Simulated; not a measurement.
**WB2 (B2W-type): zero-pressure volume and bulk modulus with RPBE + D4**

The task here is to estimate one member of a computed series from the others.

Computed with an electronic-structure code (DFT RPBE + D4, scalar-relativistic, plane waves, PAW, unless a step's input says otherwise).

1 further run of the same task is left out (set aside as unsound or not needed). Runs told in other sessions of the task aren't counted.

## Starting point

Symmetry: P6/mmm, No. 191, hexagonal system. Conventional cell: a = 2.933 Å, b = 2.933 Å, c = 3.234 Å, α = 90.00°, β = 90.00°, γ = 120.00°. B (site symmetry -6m2) has 3 B at 1.69 Å and 6 W at 2.34 Å in its first shell of neighbours. W (site symmetry 6/mmm) is surrounded by 12 B at 2.34 Å.

As a file:

```
CELL_PARAMETERS angstrom
2.93300 0.00000 0.00000
-1.46650 2.54005 0.00000
0.00000 0.00000 3.23363
ATOMIC_POSITIONS crystal
B 0.33333 0.66667 0.50000
B 0.66667 0.33333 0.50000
W 0.00000 0.00000 0.00000
```

An earlier run on this cell at PBE gave 38.72 GPa at 8.030 Å³/atom (10×10×8 mesh), no gap. The cell is compressed at this level.

Set-up of the first run:

Input file input.yaml:

```yaml
crystal:
  lattice:
    - [2.9329958584, 0.0, 0.0]
    - [-1.4664979292, 2.5400489226, 0.0]
    - [0.0, 0.0, 3.2336311512]
  atoms:
    - { symbol: B, position: [0.3333333333, 0.6666666667, 0.5] }
    - { symbol: B, position: [0.6666666667, 0.3333333333, 0.5] }
    - { symbol: W, position: [0.0, 0.0, 0.0] }
basis:
  ecutwfc: 420
  ecutrho_ratio: 4
kpoints:
  mp_grid: { grid: [10, 10, 8] }
hamiltonian:
  xc: rpbe
  dispersion: d4
scf:
  occupations: { method: gaussian, width: 0.05 }
output:
  forces: true
  stress: true
  eigenvalues: true
relax:
  f_tol: 0.02
  max_steps: 40
  cell: { stress_tol: 0.2, fix: [volume] }
```

Started as:

```bash
dft run input.yaml --threads 4 --pin off --max-ram 8192MiB --backend cpu --events-out ev --progress --plain --runs-dir out
```

Steps of the session up to this table: At the given cell; Stepping to 8.994 Å³/atom; Stepping to 8.511 Å³/atom; Stepping to 8.516 Å³/atom; Volume × 0.98 of the new zero; Volume × 1.02 of the new zero; Volume × 0.96 of the new zero; Volume × 1.04 of the new zero.

One of the session's tables, all rows but one given; the rest of the session is left out.

It belongs to the step «Energy and pressure against volume». 

| volume (Å³/atom) | energy (meV/atom) | pressure (GPa) |
| --- | --- | --- |
| 8.175 | 15.70 | 15.31 |
| 8.346 | ? | ? |
| 8.516 | 0.00 | 0.00 |
| 8.686 | 3.53 | -6.56 |
| 8.857 | 13.68 | -12.47 |

**Question.** Estimate the row for volume (Å³/atom) = 8.346.

Worked estimate for «energy (meV/atom)». A straight line through the neighbours (8.175, 15.70) and (8.516, 0.00) gives 15.70 + (0.00 − 15.70) × (8.346 − 8.175) / (8.516 − 8.175) = 7.83; a parabola fitted to 3 rows on both sides gives 4.03.

**Answer.** energy (meV/atom): 3.79; pressure (GPa): 7.26. In «energy (meV/atom)» the line misses by +4.04 and the parabola by +0.24.

Time and hardware: 9 of the runs behind this (inputs of 3 atoms) took 1.8 to 4.7 s of wall time each (median 3 s), on 4 threads of Arm Neoverse V2. For example: PBE fixed-volume relaxation, 4.7 s. The hosts were shared, so the times are rough. The program was a development build.
